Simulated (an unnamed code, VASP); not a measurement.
Given: the input of a run of VASP 6.6.1 on CuO (Tenorite).

Contents of INCAR:

```
PREC = Accurate
ENCUT = 520
EDIFF = 1E-7
ISMEAR = -1
SIGMA = 0.05
LREAL = False
LASPH = True
NELM = 80
ALGO = Normal
ISIF = 2
LWAVE = False
LCHARG = True
LELF = True
LVHAR = True
NBANDS = 25
```

The input KPOINTS:

```
Automatic mesh
0
Gamma
  10 10 5
```

The input POSCAR:

```
CuO
1.0
    2.2967865698     -1.6784228387      0.0000000000
    2.2967865698      1.6784228387      0.0000000000
   -0.8429870921      0.0000000000      4.9561536082
Cu O
2 2
Direct
    0.4968000000      0.0032000000      0.5000000000
    0.0032000000      0.4968000000      0.0000000000
    0.4056000000      0.5714000000      0.7537000000
    0.5714000000      0.4056000000      0.2537000000
```

Potentials or basis: VASP PAW LDA potentials, release 64 (Cu, O).

Launch:

```console
$ cat potpaw_LDA.64/Cu/POTCAR potpaw_LDA.64/O/POTCAR > POTCAR
$ mpirun -np 1 vasp_std > vasp.out
```

Translate it to the unnamed code. Potentials there: all-electron LAPW, scalar-relativistic.

As run (the cutoff follows the program's own potentials):

Contents of input.yaml:

```yaml
crystal:
  lattice:
    - [2.2967865698, -1.6784228387, 0.0]
    - [2.2967865698, 1.6784228387, 0.0]
    - [-0.8429870921, 0.0, 4.9561536082]
  atoms:
    - { symbol: Cu, position: [0.4968, 0.0032, 0.5] }
    - { symbol: Cu, position: [0.0032, 0.4968, 0.0] }
    - { symbol: O, position: [0.4056, 0.5714, 0.7537] }
    - { symbol: O, position: [0.5714, 0.4056, 0.2537] }
kpoints:
  mp_grid: { grid: [10, 10, 5] }
scf:
  occupations: { method: fermi_dirac, width: 0.05 }
hamiltonian:
  xc: lda
  pseudopotentials: { kind: all_electron, lapw: { basis_error: 0.002 } }
output:
  forces: true
  stress: true
  eigenvalues: true
```

Potentials or basis: all-electron LAPW, scalar-relativistic.

Command:

```console
$ dft run input.yaml --threads 2 --pin off --max-ram 6144MiB --backend cpu --events-out ev --progress --plain --runs-dir out
```

Both were run:

|  | VASP | unnamed code | unnamed code less VASP |
| --- | --- | --- | --- |
| gap on the k mesh at the Fermi level (eV) | none | none | - |
| pressure (GPa) | 3.1 | 2.3 | -0.80 |
| largest component of the traceless stress (GPa) | 2.14 | 2.09 | -0.050 |
| rms of the force components (eV/Å) | 0.503 | 0.493 | -0.0099 |

Atom by atom the forces differ by 0.022 eV/Å (rms over components). A gap of «none» marks a metal or a gap that the smearing closes. The unnamed code ran all-electron here, so the differences hold the error of VASP's frozen core and of both bases.

Caveats: the run has no spin polarisation; semilocal functionals often make such compounds metallic where correlation or magnetic order opens a gap, which also shifts bond lengths.

Cost of the runs:

- unnamed code: 83 s of wall time on 2 threads of an AMD EPYC 7R43 (Zen 3), started by `dft run input.yaml --threads 2 --pin off --max-ram 6144MiB --backend cpu --events-out ev --progress --plain --runs-dir out`.

Each time is that of a single run on a shared host, so it is rough. A time includes anything else that the run computed. The unnamed code was a development build. These times show the scale of the cost.
